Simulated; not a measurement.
Tl: what changed settings do

All trials start from this input:

```yaml
crystal:
  lattice:
    - [-1.941, 1.941, 1.941]
    - [1.941, -1.941, 1.941]
    - [1.941, 1.941, -1.941]
  atoms:
    - { symbol: Tl, position: [0.0, 0.0, 0.0] }
basis:
  ecutwfc: 420
kpoints:
  mp_grid: { grid: [6, 6, 6] }
hamiltonian:
  xc: pbe
scf:
  occupations: { method: gaussian, width: 0.1 }
output:
  forces: true
  stress: true
  eigenvalues: true
```

Command:

```bash
dft run input.yaml --threads 1 --pin off --max-ram 1331MiB --backend cpu --events-out ev --progress --plain --runs-dir out
```

The run converges in 6 SCF iterations on 16 irreducible k-points: pressure 2.37 GPa, no gap.

These settings were drawn at random to show what each does; none of the numbers is a converged property of the crystal. Each trial's input is given as a difference from the reference's; energies are extrapolated to zero smearing where there is one, and pressure is positive in compression.

Trial 1:

```diff
 scf:
-  occupations: { method: gaussian, width: 0.1 }
+  occupations: { method: tetrahedron }
+  max_iter: 80
+  convergence: { dr2_threshold: "1e-11 eV" }
```

The run converges in 8 SCF iterations on 16 irreducible k-points: energy 35.6 meV per atom below the reference, pressure 2.02 GPa, no gap. It warns that the printed bands weren't solved further after the SCF; that forces and stress under tetrahedra may miss the energy's slope.

Trial 2:

```diff
 kpoints:
-  mp_grid: { grid: [6, 6, 6] }
+  mp_grid: { kspacing: 1.2 }
 hamiltonian:
-  xc: pbe
+  xc: lda
 scf:
+  n_extra_bands: 20
+  mixing: { ndim: 2 }
+  max_iter: 71
```

The run converges in 6 SCF iterations on 3 irreducible k-points: pressure -6.39 GPa, no gap.

Trial 3:

```diff
 basis:
-  ecutwfc: 420
+  ecutwfc: "21 Ha"
 hamiltonian:
-  xc: pbe
+  xc: revpbe
```

The run converges in 6 SCF iterations on 16 irreducible k-points: pressure 3.72 GPa, no gap.

Trial 4 (the one atom moved, which only shifts the crystal as a whole):

```diff
 crystal:
   atoms:
-    - { symbol: Tl, position: [0.0, 0.0, 0.0] }
+    - { symbol: Tl, position: [0.978, 0.66, 0.72] }
 hamiltonian:
-  xc: pbe
+  xc: pbesol
 scf:
+  convergence: { dr2_threshold: "1e-11 eV" }
```

The run converges in 7 SCF iterations on 16 irreducible k-points: pressure -0.68 GPa, no gap.

Trial 5:

```diff
 basis:
-  ecutwfc: 420
+  ecutwfc: 210
 scf:
-  occupations: { method: gaussian, width: 0.1 }
+  occupations: { method: methfessel_paxton, width: "0.005 Ry" }
+  n_extra_bands: 0
+  max_iter: 40
```

The program refuses the input:

```text
Error: inconsistent input (scf.n_extra_bands, scf.occupations.method): n_bands = 7 leaves no empty band above the 7 bands per channel that the deck's 13 electrons occupy, and the occupations search for the Fermi level (a smearing at a finite width, or tetrahedra): a level found among occupied bands alone can fill a metal as an insulator …
```

Next try, with these keys changed back:

```diff
 scf:
-  n_extra_bands: 0
```

The run converges in 6 SCF iterations on 16 irreducible k-points: energy 3.30 eV per atom above the reference, pressure 2.38 GPa (unreliable at so low a cutoff), no gap. It warns that the cutoff lies under the recommended one, 420 eV for these potentials.

Trial 6:

```diff
 kpoints:
-  mp_grid: { grid: [6, 6, 6] }
+  mp_grid: { kspacing: 1.1 }
 hamiltonian:
+  dispersion: d3bj
 scf:
+  eigensolver: { kind: davidson, full_accuracy: true }
+  max_iter: 90
```

The run converges in 6 SCF iterations on 4 irreducible k-points: pressure -0.43 GPa, no gap.

Trial 7:

```diff
 scf:
+  max_iter: 92
 output:
+  populations: true
+relax:
+  adjacent_minimum: "off"
+  f_tol: 0.02
+elastic: {}
```

The program refuses the input:

```text
Error: YAML parse error: relax, elastic: an input makes one kind of run: give each of these sections an input of its own (the manual's quickstart, § A run on a saved structure, says how one follows another)
```

Next try, with these keys changed back:

```diff
-relax:
-  adjacent_minimum: "off"
-  f_tol: 0.02
-elastic: {}
```

The run converges in 6 SCF iterations on 16 irreducible k-points: the reference's energy to 0.01 meV per atom, pressure 2.37 GPa, no gap.

Trial 8 (volume scaled):

```diff
 crystal:
   lattice:
-    - [-1.941, 1.941, 1.941]
-    - [1.941, -1.941, 1.941]
-    - [1.941, 1.941, -1.941]
+    - [-1.9602190717, 1.9602190717, 1.9602190717]
+    - [1.9602190717, -1.9602190717, 1.9602190717]
+    - [1.9602190717, 1.9602190717, -1.9602190717]
 kpoints:
-  mp_grid: { grid: [6, 6, 6] }
+  mp_grid: { grid: [6, 2, 6] }
 scf:
+  mixing: { beta: 0.073, ndim: 1 }
+  initial_density: { chi_scale: 0, normalization: atom }
+  max_iter: 82
```

The run converges in 56 SCF iterations on 14 irreducible k-points: energy 150 meV per atom below the reference, pressure 2.73 GPa, no gap. It warns that the mesh lowers the symmetry.

Trial 9:

```diff
 scf:
+  algorithm: all
+  max_iter: 55
```

The program refuses the input:

```text
Error: YAML parse error: error: line 16 column 14: unknown variant `all`, expected one of auto, density_mixing, direct_min
```

Trial 10:

```diff
 hamiltonian:
+  dispersion: d4
```

The run converges in 6 SCF iterations on 16 irreducible k-points: pressure 0.45 GPa, no gap.

Wall times, where recorded: LDA single point, 1.6 s; PBE+D4 single point, 2.1 s; PBEsol single point, 2.1 s; PBE+D3(BJ) single point, 2.3 s; revPBE single point, 3.3 s; PBE single point (5 runs), 1.4 to 8.3 s each. They ran on one thread (processor not recorded). Each time covers all that its run computed. The program was a development build.
